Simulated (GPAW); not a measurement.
**NbRu: equation of state with PBEsol**

Crystal: NbRu.

```
Ru Nb
1.0
     2.32893   -1.63712    0.00000
     2.32893    1.63712    0.00000
    -0.01449    0.00000    4.23709
Ru Nb
1 1
Direct
  0.50000 0.50000 0.50000
  0.00000 0.00000 0.00000
```

The cell comes from a database or a generator and needn't be the stable form of this composition.

* Program: GPAW 26.7.0
* Task: equation of state
* Functional: PBEsol
* Potentials or basis: PAW data sets generated in the run's folder for this functional
* Cutoff: 600 eV
* Basis: pw
* k mesh: 10 × 10 × 6
* Occupations: fermi-dirac, width 0.05 eV
* Spin: no spin polarisation
* Ranks: 4
* Maxiter: 150
* Eos scales: [0.94, 0.96, 0.98, 1.0, 1.02, 1.04, 1.06]

```
Equilibrium volume                        : 15.40 Å³/atom
Bulk modulus at fixed shape and positions : 248 GPa
Pressure derivative of the bulk modulus   : 4.4
```

Energy against volume, from the lowest point:
| volume (Å³/atom) | energy (meV/atom) |
| --- | --- |
| 15.186 | 1.89 |
| 15.509 | 0.00 |
| 15.832 | 8.22 |
| 16.155 | 25.50 |
| 16.478 | 50.87 |
| 16.801 | 83.48 |
| 17.124 | 122.54 |

It took 3.3 min on 4 MPI ranks on Arm Neoverse V1 (shared host), peak memory 0.3 GiB a rank.

Caveat: the cell was scaled at fixed shape and fractional positions, which overstates the stiffness of a crystal with free parameters, most of all of layers and chains.
